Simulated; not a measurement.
PIr2:

```
Ir P
1.0
     0.00000    2.76750    2.76750
     2.76750    0.00000    2.76750
     2.76750    2.76750    0.00000
Ir P
2 1
Direct
  0.75000 0.75000 0.75000
  0.25000 0.25000 0.25000
  0.00000 0.00000 0.00000
```

Base run:

```yaml
Program: an electronic-structure code
Functional: BLYP
Potentials_or_basis: built-in PAW
Cutoff: 420 eV
Density_cutoff: 1680 eV
k_mesh: 8 × 8 × 8
Occupations: fermi-dirac, width 0.05 eV
Spin: no spin polarisation
```

Its results: band gap on the k mesh none (metal or under the smearing width); pressure 22.0 GPa.

Q: The run is repeated on the same cell with these changes: functional from BLYP to PBEsol. What comes out?

A: Band gap on the k mesh none (metal or under the smearing width); pressure -0.3 GPa.

PBEsol binds more tightly than BLYP, so the same cell stands under less pressure.

Caveats: the PAW data sets come from PBE, with cores solved anew for the run's functional, which leaves a small shift of forces and pressure; the potentials were made for another functional, which shifts forces and pressure (some runs); so large a pressure means that the cell lies far from this level's equilibrium, or that cutoff or potentials fall short (some runs).

Not every run made on this cell is shown here.

Wall times with 3 atoms in the input: PBEsol band structure, 2.7 s; BLYP band structure, 2.9 s. They ran on 2 threads of Arm Neoverse V1. Launch command: `dft run input.yaml --threads 2 --pin off --max-ram 5632MiB --backend cpu --events-out ev --progress --plain --runs-dir out`. This isn't a like-for-like benchmark. The hosts were shared, and the program was a development build.
